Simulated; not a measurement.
# YbSe (Fm-3m): equation of state

Aim: energy against volume of YbSe in PBE, for its equilibrium volume and stiffness.

Program: an electronic-structure code. These are calculated values, not measurements. Logs are shortened: lines on timing, memory, paths and dates and some standing lists are left out, and cuts for length are marked.

**1. Starting point**

It takes space group Fm-3m (No. 225, cubic). Conventional cell: a = 5.867 Å, b = 5.867 Å, c = 5.867 Å, α = 90.00°, β = 90.00°, γ = 90.00°. Around Yb (site symmetry m-3m) lie 6 Se at 2.93 Å. Se (site symmetry m-3m) has 6 Yb at 2.93 Å as nearest neighbours.

**2. Single point, PBE, collinear spin, ferromagnetic start, 23.73 Å³/atom (volume scaled by 0.94)**

The input, input.yaml:

```yaml
crystal:
  lattice:
    - [0.0, 2.8736158499, 2.8736158499]
    - [2.8736158499, 0.0, 2.8736158499]
    - [2.8736158499, 2.8736158499, 0.0]
  atoms:
    - { symbol: Yb, position: [0.0, 0.0, 0.0], spin: 1.0 }
    - { symbol: Se, position: [0.5, 0.5, 0.5] }
hamiltonian:
  xc: pbe
  pseudopotentials: { kind: paw }
magnetization:
  spin_polarized: true
kpoints:
  mp_grid: { grid: [8, 8, 8] }
scf:
  occupations: { method: fermi_dirac, width: 0.05 }
output:
  forces: true
  stress: true
  eigenvalues: true
```

Potentials or basis: built-in PAW.

Run with:

```console
> dft run input.yaml --threads 2 --pin off --max-ram 5120MiB --backend cpu --events-out ev --progress --plain --runs-dir out
```

The program printed:

```text
Warning: where an SCF of this run starts from atoms to list the orders of its open shells, Yb (site 0, from 0) starts with 0.44 μB on its 4f shell and 0.44 μB on its 5d shell, in the place of the 1.00 μB that the deck gives it: its open shells can hold no more by Hund's first rule. To start from spheres of the given moment, type scf.initial_density.shell_occupations: []
Warning: RAYON_NUM_THREADS=2 ignored (pool sized by the plan → 2); use --threads N
Engine: dft, aarch64-unknown-linux-gnu
Pseudopotentials: kind: paw
Pseudopotential: Yb, paw, valence charge 24, recommended cutoff 420 eV (normal), Yb.paw
Pseudopotential: Se, paw, valence charge 16, recommended cutoff 420 eV (normal), Se.paw
Functional definition: PBE
  parameter kappa = 0.804
  parameter beta = 0.06672455060314922
  exchange = pbe_x(kappa = kappa, mu = beta*pi^2/3)
  correlation = pbe_c(beta = beta)
Crystal: 2 atoms, lattice volume = 47.459 Å³
Basis set: ecut = 420 eV, 941 PW (Γ), exchange–correlation on 60×60×60 points (8 copies of the dense FFT grid, shifted against one another)
Bands: 25, of which v1, the nominal top of the filled ones, is band 20 counted from 1 (19 counted from 0)
Symmetry: 48 space group operations
Space group: Fm-3m (ITA 225), of the structure as read, at distance tolerance 3.6e-5 Å
Magnetic group: BNS 225.116 (UNI 1618), of the structure as read, at distance tolerance 3.6e-5 Å
k-points: 29 of 512
Non-local potential: Yb, projectors of the file, l = 0: 3, l = 1: 2, l = 2: 2, l = 3: 3
Non-local potential: Se, projectors of the file, l = 0: 2, l = 1: 2, l = 2: 3, l = 3: 1
PAW form: soft (Blöchl's): semilocal exchange-correlation on the pseudo side does not see the compensation charge
PAW one-centre angular grid: Yb, 590 points (default); XC on 64 Gauss nodes
PAW one-centre angular grid: Se, 590 points (default); XC on 64 Gauss nodes
Initial density: superposition of atomic densities (chi_scale 0.1, normalization cell)
Starting moments: Σ|m| = 1 μB on 1 of 2 sites
Initial wavefunctions: pseudopotential atomic-orbital guess
Functional: x = pbe(κ = 0.804, μ = 0.2195149727645171), c = pbe(β = 0.06672455060314922)
iter 1 solved again at ethr=1.38e-3 eV; its pass at ethr=3.10e-3 eV (dr2=5.51e-1 eV) is discarded
SCF iter   1: F=—  HF=-19267.966032 eV  |F-HF|=—  |Δ(HF+E_count)|=         —  Δρ=3.42e-2 (↑3.42e-2 ↓2.28e-2)  dr2=5.53e-1  dr2_m=2.79e-1  M=0.141 μB ∫|m|=0.177 μB  β_m=0.30  ethr=1.38e-3  ⟨swp⟩=1.1  Hψ=8020  notcnv=0
Mixer restart at iter 1: flushing history
preconditioner: auto → Kerker (q_TF=auto, 2.652 Å⁻¹)  [metal: Δε(μ)=0.082 eV  Ē_g=10.803 eV  σ=0.050 eV  W_gap=0.37  n_scr=14 (ndim 8)  ℏωp=28.5 eV  f_vac=0.000  D(μ)=2.33/eV (n_scr^D=14)]
spin=Collinear: Kerker preconditioning applied to the charge; magnetization (m = ρ↑ − ρ↓) channel mixes plain (no charge-response kernel on spin).
SCF iter   2: F=—  HF=-19267.890975 eV  |F-HF|=—  |Δ(HF+E_count)|=   7.51e-2  Δρ=2.25e-2 (↑2.25e-2 ↓2.02e-2)  dr2=2.90e-1  dr2_m=1.56e-1  M=0.115 μB ∫|m|=0.144 μB  β_m=0.65  ethr=1.38e-3  ⟨swp⟩=3.1  Hψ=2659  notcnv=0
SCF iter   3: F=—  HF=-19268.163292 eV  |F-HF|=—  |Δ(HF+E_count)|=   2.72e-1  Δρ=1.75e-2 (↑1.75e-2 ↓6.96e-3)  dr2=2.26e-1  dr2_m=1.44e-2  M=0.022 μB ∫|m|=0.032 μB  β_m=0.49  ethr=7.26e-4  ⟨swp⟩=3.1  Hψ=3701  notcnv=0  defer=25
SCF iter   4: F=—  HF=-19267.904526 eV  |F-HF|=—  |Δ(HF+E_count)|=   2.59e-1  Δρ=5.17e-3 (↑3.32e-3 ↓5.17e-3)  dr2=2.52e-2  dr2_m=5.97e-4  M=0.003 μB ∫|m|=0.009 μB  β_m=0.74  ethr=5.66e-4  ⟨swp⟩=3.0  Hψ=3488  notcnv=0  defer=26
SCF iter   5: F=—  HF=-19267.929679 eV  |F-HF|=—  |Δ(HF+E_count)|=   2.52e-2  Δρ=3.07e-3 (↑3.07e-3 ↓2.57e-3)  dr2=1.62e-2  dr2_m=4.24e-5  M=-0.002 μB ∫|m|=0.003 μB  β_m=0.87  ethr=6.30e-5  ⟨swp⟩=2.1  Hψ=2692  notcnv=0  defer=30
SCF iter   6: F=—  HF=-19267.941437 eV  |F-HF|=—  |Δ(HF+E_count)|=   1.18e-2  Δρ=1.36e-3 (↑1.24e-3 ↓1.36e-3)  dr2=4.67e-3  dr2_m=2.84e-6  M=0.000 μB ∫|m|=0.001 μB  β_m=0.94  ethr=4.04e-5  ⟨swp⟩=2.3  Hψ=2901  notcnv=0  defer=30
SCF iter   7: F=—  HF=-19267.941510 eV  |F-HF|=—  |Δ(HF+E_count)|=   7.34e-5  Δρ=2.93e-4 (↑2.77e-4 ↓2.93e-4)  dr2=1.46e-4  dr2_m=8.10e-7  M=-0.000 μB ∫|m|=0.000 μB  β_m=0.97  ethr=1.17e-5  ⟨swp⟩=2.1  Hψ=3321  notcnv=0  defer=32
SCF iter   8: F=—  HF=-19267.941463 eV  |F-HF|=—  |Δ(HF+E_count)|=   4.73e-5  Δρ=2.29e-4 (↑1.67e-4 ↓2.29e-4)  dr2=6.34e-5  dr2_m=5.04e-7  M=-0.000 μB ∫|m|=0.000 μB  β_m=0.92  ethr=3.64e-7  ⟨swp⟩=2.5  Hψ=2810  notcnv=0  defer=32
SCF iter   9: F=—  HF=-19267.941530 eV  |F-HF|=—  |Δ(HF+E_count)|=   6.73e-5  Δρ=6.98e-5 (↑6.98e-5 ↓4.45e-5)  dr2=6.43e-6  dr2_m=9.86e-8  M=0.000 μB ∫|m|=0.000 μB  β_m=0.93  ethr=1.58e-7  ⟨swp⟩=2.1  Hψ=2665  notcnv=0  defer=32
SCF iter  10: F=—  HF=-19267.941540 eV  |F-HF|=—  |Δ(HF+E_count)|=   9.76e-6  Δρ=2.53e-5 (↑1.40e-5 ↓2.53e-5)  dr2=6.37e-7  dr2_m=1.90e-8  M=-0.000 μB ∫|m|=0.000 μB  β_m=0.97  ethr=1.61e-8  ⟨swp⟩=2.3  Hψ=2872  notcnv=0  defer=32
SCF iter  11: F=—  HF=-19267.941539 eV  |F-HF|=—  |Δ(HF+E_count)|=   3.32e-7  Δρ=1.82e-5 (↑1.56e-5 ↓1.82e-5)  dr2=4.40e-7  dr2_m=8.50e-10  M=0.000 μB ∫|m|=0.000 μB  β_m=0.98  ethr=1.59e-9  ⟨swp⟩=3.0  Hψ=3285  notcnv=0  defer=32
SCF iter  12: F=—  HF=-19267.941540 eV  |F-HF|=—  |Δ(HF+E_count)|=   9.87e-7  Δρ=6.71e-6 (↑6.10e-6 ↓6.71e-6)  dr2=6.54e-8  dr2_m=7.05e-11  M=0.000 μB ∫|m|=0.000 μB  β_m=0.99  ethr=1.10e-9  ⟨swp⟩=2.2  Hψ=2638  notcnv=0  defer=32
SCF iter  13: F=-19267.941540 eV  HF=-19267.941540 eV  |F-HF|=2.93e-8  |Δ(HF+E_count)|=   1.34e-7  Δρ=4.26e-6 (↑4.02e-6 ↓4.26e-6)  dr2=2.72e-8  dr2_m=6.57e-12  M=0.000 μB ∫|m|=0.000 μB  ethr=1.64e-10  ⟨swp⟩=6.6  Hψ=7410  notcnv=0
SCF 1 converged in 13 iterations: F = -19267.941540 eV  dr2 = 2.72e-8
WARN: the starting moments were not kept: the SCF closed with an absolute magnetisation of 1.8e-6 μB, where they sum to 1 μB in size (1 site). That is at most 0.1 of that sum. Measured as dr2_m measures the in/out step, that magnetisation stands 5.0e-12 eV from none, at or under the dr2_threshold of 1.0e-7 eV: it is no larger than a step whose dr2_m would equal this threshold. The system may hold no moment; this SCF shows only that its start led to no more than that. To try another start: raise the starting moments (crystal.atoms[].spin, magnetization.per_species, magnetization.initial_magnetization, or on a non-collinear deck that types none of these the spinor_matrix: blocks that start its atoms; where the total moment is fixed, keep their sum and leave initial_magnetization as it is; typed ones take the place of any that the run laid by itself, positive ones on a crystal's lanthanoids without a Hubbard term where scf.initial_density.shell_occupations: [] is typed) or, if the notice of its spin-set hold's release reads "site moments contracting" or "site moments show no strong build", lengthen the hold (scf.mixing.spin_hold: { on: { confirm: 4 } }). Each may lead to a state that holds a moment. A second SCF, from the converged charge density, with the starting moments and any scf.initial_density.shell_occupations laid on it anew, would have followed, and was not run: the deck does not ask for one (magnetization.retry_lost_moments is false, the default). To let it run, set magnetization.retry_lost_moments: true and run the deck again, where that key's refused combinations let it; where memory then withholds it, that run's warning says so.
SCF converged after 13 iterations
Magnetization: 0.0000 μB (20.0000 up, 20.0000 down)
Absolute magnetization: 0.0000 μB (∫|ρ↑−ρ↓|, with the PAW one-centre terms)
Spin contamination: 0.0000 ħ² per cell (⟨S²⟩ above its minimum at these occupations)
Per-site moments (μB) at R_I (Å): [(1.2780155999933094e-6, 1.1853665380837501), (-7.547723380505244e-8, 1.1853665380837501)]
Free energy (F): -19267.941540 eV
Harris-Foulkes:  -19267.941540 eV  (|F-HF|=2.93e-8)
Internal energy: -19267.930354 eV  (E = F + TS)
E sigma→0 (E₀):  -19267.935947 eV
Entropy (-TS):   -0.011186 eV (-5.593 meV/atom)
Fermi energy:    13.596580 eV
--- Per-component energies (eV) ---
  E_band       = -242.743547
  E_kinetic    = 479.053855
  E_local      = -7968.190347  (includes V_loc(G=0)·N_el)
  E_nonlocal   = -47.853460
  E_hartree    = 3631.303369
  E_xc         = -270.888182
  E_vxc        = -306.100509  (∫ρ·V_xc dr)
  E_paw        = -9264.180861  (= ΣΔE_a)
  E_vpaw       = 337.756976  (= ΣTr[D̂ρ^β])
  E_aug_tail   = -0.000542  (compensation charges beyond the density's cutoff)
  E_ewald      = -5827.174185
  E_smearing   = -0.011186  (= −TS)
  E_closure    = 0.000000  (closes the sum)
  Σ components = -19267.941540   (vs F -19267.941540, Δ=0.00e0)
--- Forces (eV/Å), atoms counted from 1 ---
  atom   1  Yb    -0.00000000     0.00000000     0.00000000
  atom   2  Se     0.00000000    -0.00000000     0.00000000
  max |Σ_I F_I| component: 1.84e-29 eV/Å
--- Stress (GPa, compression-positive) ---
        3.218660       0.000000       0.000000
        0.000000       3.218660       0.000000
        0.000000      -0.000000       3.218660
  P = ⅓ Tr σ = 3.2187 GPa (32.187 kbar)
--- Band table (eV; the first three rows and the last of 58) ---
  k-point 0 ↑: bands = ["-37.9590", "-34.6401", "-34.6401", "-34.6317", "-34.6317", "-34.6317", "-10.3381", "-10.3381", "-10.3381", "-0.8904", "11.1104", "11.1104", "11.1104", "13.1841", "13.2865", "13.2865", "13.2865", "13.5970", "13.5970", "13.5970", "14.6750", "15.1125", "15.1125", "15.1125", "16.1182"]
  k-point 1 ↑: bands = ["-37.9583", "-34.6401", "-34.6401", "-34.6317", "-34.6317", "-34.6317", "-10.3714", "-10.3402", "-10.3402", "-0.7493", "10.2855", "10.8555", "10.8555", "13.1798", "13.2676", "13.2676", "13.2870", "13.4018", "13.4597", "13.4597", "15.0160", "15.4365", "15.4365", "15.9487", "16.7631"]
  k-point 2 ↑: bands = ["-37.9565", "-34.6401", "-34.6401", "-34.6317", "-34.6316", "-34.6316", "-10.4496", "-10.3452", "-10.3452", "-0.3889", "8.8958", "10.3399", "10.3399", "13.1642", "13.2320", "13.2320", "13.2881", "13.3003", "13.3191", "13.3191", "15.2496", "16.2267", "16.2267", "17.7611", "18.2657"]
  k-point 28 ↓: bands = ["-37.9527", "-34.6401", "-34.6394", "-34.6316", "-34.6316", "-34.6314", "-10.4499", "-10.4499", "-10.4136", "0.0109", "9.2030", "9.3189", "9.3189", "13.1862", "13.1862", "13.2308", "13.2308", "13.2516", "13.2802", "13.3062", "16.1473", "16.1473", "16.8790", "18.7704", "19.3359"]
```

Run time: 3.4 s. Hardware: 2 threads of Arm Neoverse V2, shared host; peak memory 0.36 GiB.

What came out:

```
Free energy            : -19267.9415 eV
Pressure               : 3.2 GPa
Band gap on the k mesh : none (metal or under the smearing width)
Net moment             : 0.00 μB per cell
Absolute moment        : 0.00 μB per cell
```

Caveat: spin-orbit coupling is left out, which moves the levels of the heavy elements; without U or exact exchange the f levels are misplaced, which can shift volumes; the starting moments weren't kept.

[end of part 1 of 2]
